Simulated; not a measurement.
A 2-atom cell of RbH started from a crystallographic database with hydrogen sites as listed, relaxed with r2SCAN: 4 runs in a plane-wave code, each a construction of maximally localised Wannier functions. It is cubic, Fm-3m (No. 225); conventional cell a = 6.004 Å, 27.06 Å³ an atom. Around Rb lie 6 H at 3.00 Å; around H lie 6 Rb at 3.00 Å. The values are computed, spin-unpolarised, and not measurements.

```xyz
2
Lattice="0.0000 3.0022 3.0022 3.0022 0.0000 3.0022 3.0022 3.0022 0.0000" Properties=species:S:1:pos:R:3 pbc="T T T"
Rb    0.0000    0.0000    0.0000
H     3.0022    3.0022    3.0022
```

Windows count from the top of the filled bands; a dash means that no such window was set (without an outer window there is no disentanglement).

```
functional  SCF mesh  trial orbitals  functions   mesh  window (eV)  frozen (eV)  Ω total (Å²)  Ω invariant (Å²)  largest spread (Å²)  least projectability  interpolation miss of the model's filled bands (eV, to the nearest computed level)
       PBE     6×6×6             H s          1  6×6×6            –            –          1.99              1.99                 1.99                  0.93                                                                               0.005
       PBE     6×6×6             H s          1  4×4×4            –            –          1.87              1.87                 1.87                  0.93                                                                               0.028
    r2SCAN     6×6×6             H s          1  6×6×6            –            –          1.90              1.90                 1.90                  0.94                                                                               0.004
     HSE06     6×6×6             H s          1  6×6×6            –            –          1.90              1.90                 1.90                  0.94                                                                                   –
```

For H s with PBE the spread goes 1.87 Å² (4×4×4), 1.99 Å² (6×6×6): finite differences on a coarse mesh understate it.

Time and hardware: 4 timed runs behind this (inputs of 2 atoms) needed 0.61 to 35 s of wall time each, on 4 threads of Arm Neoverse V1. Launch command: `dft run input.yaml --threads 4 --pin off --max-ram 3686MiB --backend cpu --events-out ev --progress --plain --runs-dir out`. The hosts were shared, and the program was a development build.
